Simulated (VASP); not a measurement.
NaFeO2:

```
Fe Na O
1.0
     1.50900    0.87122    5.33705
    -1.50900    0.87122    5.33705
     0.00000   -1.74245    5.33705
Fe Na O
1 1 2
Cartesian
  0.0000 0.0000 8.0056
  0.0000 0.0000 0.0000
  0.0000 0.0000 3.7604
  0.0000 0.0000 12.2508
```

The cell is a database's computed one.

Base run:

- Program: VASP 6.6.1
- Functional: PBE
- Potentials or basis: VASP PAW PBE potentials, release 64 (Fe, Na_pv, O)
- Cutoff: 520 eV
- k mesh: 7 × 7 × 7
- Occupations: fermi-dirac, width 0.05 eV
- Spin: collinear spin, ferromagnetic start
- Starting moments: [3.0, 0.0, 0.0, 0.0] μB
- Hubbard terms: Fe d U = 3 eV

Its results: net moment 5.00 μB per cell; site moments Fe +4.20; Na +0.01; O +0.32 μB.

Problem. The run is repeated on the same cell with these changes: hubbard terms from Fe d U = 3 eV to none. What comes out?

Solution. Net moment 4.76 μB per cell; site moments Fe +3.99; Na +0.01; O +0.34 μB.

Caveats: a cell with one magnetic atom can't hold antiferromagnetic order, which such compounds often take.

Of two timed runs behind this (inputs of 4 atoms), the shorter took 6.8 min of wall time and the longer 7 min, on one MPI rank of Intel Xeon 6975P-C (Granite Rapids). Launch command: `mpirun -np 1 vasp_std > vasp.out`. The hosts were shared with other jobs, which can slow a run.
